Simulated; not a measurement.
ZrAsRu (P-62m): electronic heat capacity and spin susceptibility from the density of states

Computed with DFT PBE, scalar-relativistic, plane waves, PAW.

Cutoff 420 eV; k points 6×6×10 on the computed 9-atom cell (Γ-centred); Gaussian smearing, width 0.10 eV; no spin polarisation.

Relaxed cell: P-62m, a = 6.624 Å, b = 6.624 Å, c = 3.934 Å, α = 90.00°, β = 90.00°, γ = 120.00°, 9 atoms in the primitive cell. Whether it is the stable form of this composition wasn't checked.

The density of states at the Fermi level is 10.111 states/eV in the cell of 9 atoms (3 formula units; both spins, tetrahedra on a 9×9×15 mesh).

Q: What Sommerfeld coefficient and Pauli susceptibility does this give?

A: Per formula unit N(E_F) = 3.370 states/eV. γ = (π²/3) k_B² N(E_F) N_A = 2.357 mJ/(mol K²) per state/eV, so γ = 7.9 mJ/(mol K²), a mole of formula units. χ_P = μ_B² N(E_F) N_A = 3.23×10⁻⁵ emu/mol per state/eV gives 10.9×10⁻⁵ emu/mol. This is the bare band result: a measured γ of the same phase is as a rule larger by a factor 1 + λ from phonons and spin fluctuations, the spin part of χ is larger by the Stoner factor, and a measured χ also holds orbital and core terms. N(E_F) at one energy is sensitive to the mesh where the density of states has sharp peaks.

Cost: 1 run of about 5.5 core-minutes, on Arm Neoverse V2 (shared hosts).